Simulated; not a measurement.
## ZrO$_{2}$: random displacements

Computed with an electronic-structure code, DFT PBEsol, scalar-relativistic, plane waves, PAW. Cutoff 420 eV, Γ-centred 6×6×6 k-points, Gaussian smearing of 0.05 eV. No spin polarisation. Energies are free energies at this smearing, counted from the undisturbed cell; pressure is positive in compression.

The starting cell (relaxed at this level; this fluorite-type form isn't the usual structure):

```
Zr O
1.0
     5.06425    0.00000    0.00000
     0.00000   -5.06425    0.00000
     0.00000    0.00000   -5.06425
Zr O
4 8
Direct
  0.00000 0.00000 0.00000
  0.50000 0.50000 0.00000
  0.50000 0.00000 0.50000
  0.00000 0.50000 0.50000
  0.25000 0.25000 0.25000
  0.75000 0.75000 0.25000
  0.75000 0.25000 0.75000
  0.25000 0.75000 0.75000
  0.75000 0.75000 0.75000
  0.25000 0.25000 0.75000
  0.25000 0.75000 0.25000
  0.75000 0.25000 0.25000
```

The atoms are displaced (Å, in the unstrained cell):

```
atom ux uy uz
 Zr1  -0.052   0.016  -0.051
 Zr2   0.039   0.035  -0.058
 Zr3   0.024   0.015   0.139
 Zr4  -0.114  -0.123  -0.089
  O5   0.025   0.046   0.049
  O6   0.005   0.038   0.006
  O7   0.040  -0.036  -0.065
  O8  -0.017   0.068   0.017
  O9   0.001   0.016  -0.047
 O10  -0.078  -0.012  -0.035
 O11   0.064  -0.043   0.068
 O12   0.063  -0.021   0.065
```

The cell is not strained.

Question: What are the energy change, the stress and the forces?

Answer: ΔE = 79.3 meV/atom; stress (xx, yy, zz, yz, xz, xy; compression positive) (3.36, 4.39, 4.08, 0.97, -0.43, 1.77) GPa; gap on the mesh 2.85 eV.
```csv
atom,Fx (eV/Å),Fy,Fz
Zr1,2.33,-1.01,1.87
Zr2,-2.13,0.85,1.80
Zr3,-1.89,-1.06,-1.85
Zr4,2.63,2.06,-0.97
O5,0.58,-0.51,-0.98
O6,0.10,-0.67,-0.59
O7,-1.06,0.38,1.41
O8,0.30,-0.85,0.57
O9,-0.65,-0.94,0.41
O10,0.96,0.62,0.69
O11,-0.57,0.55,-0.71
O12,-0.59,0.56,-1.65
```

Of two timed runs behind this (PBEsol single point; inputs of 12 atoms), the shorter needed 9.3 s of wall time and the longer 97 s, on one thread (processor not recorded). The program was a development build.
